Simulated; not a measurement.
GaP, DFT, PBE, all-electron LAPW, scalar-relativistic, run on 1 thread of Intel(R) Xeon(R) Platinum 8488C (Sapphire Rapids) on a shared host.

The cell is COD entry 9008846, as deposited and not checked against the literature; nothing was relaxed. The listed cell was then made from it by scaling, straining or moving an atom.

Command: `dft run input.yaml --threads 1 --pin off --max-ram 3072MiB --backend cpu --events-out ev --progress --plain --runs-dir out`

```yaml
crystal:
  lattice:
    - [-0.054505, 2.6979975, 2.6979975]
    - [2.6979975, -0.054505, 2.6979975]
    - [2.6979975, 2.6979975, -0.054505]
  atoms:
    - { symbol: Ga, position: [0.0, 0.0, 0.0] }
    - { symbol: P, position: [0.75, 0.75, 0.75] }
kpoints:
  mp_grid: { grid: [10, 10, 10] }
  band_path:
    path:
      - [0.0, 0.0, 0.0]
      - [0.5, 0.5, 0.5]
      - [0.2551801333, 0.5, 0.7448198667]
      - [-0.2551801333, 0.2551801333, 0.5]
      - [0.0, 0.0, 0.5]
      - [0.0, 0.0, 0.0]
      - [-0.3775900666, 0.0, 0.3775900666]
      - [0.0, 0.3775900666, 0.6224099334]
      - [0.0, 0.5, 0.5]
    npoints: 5
scf:
  occupations: { method: fermi_dirac, width: 0.05 }
hamiltonian:
  xc: pbe
  pseudopotentials: { kind: all_electron, lapw: { basis_error: 0.0005 } }
output:
  forces: true
  stress: true
  eigenvalues: true
```

**Question.** How large is the problem that the program sets up?

**Answer.** 116 irreducible k-points, 531 plane waves at Γ, 21 bands.

**Question.** Estimate the wall time and the peak memory.

**Answer.** 34 s of wall time for 7 SCF iterations, with a peak of 0.47 GiB. Times on shared machines scatter by tens of per cent.
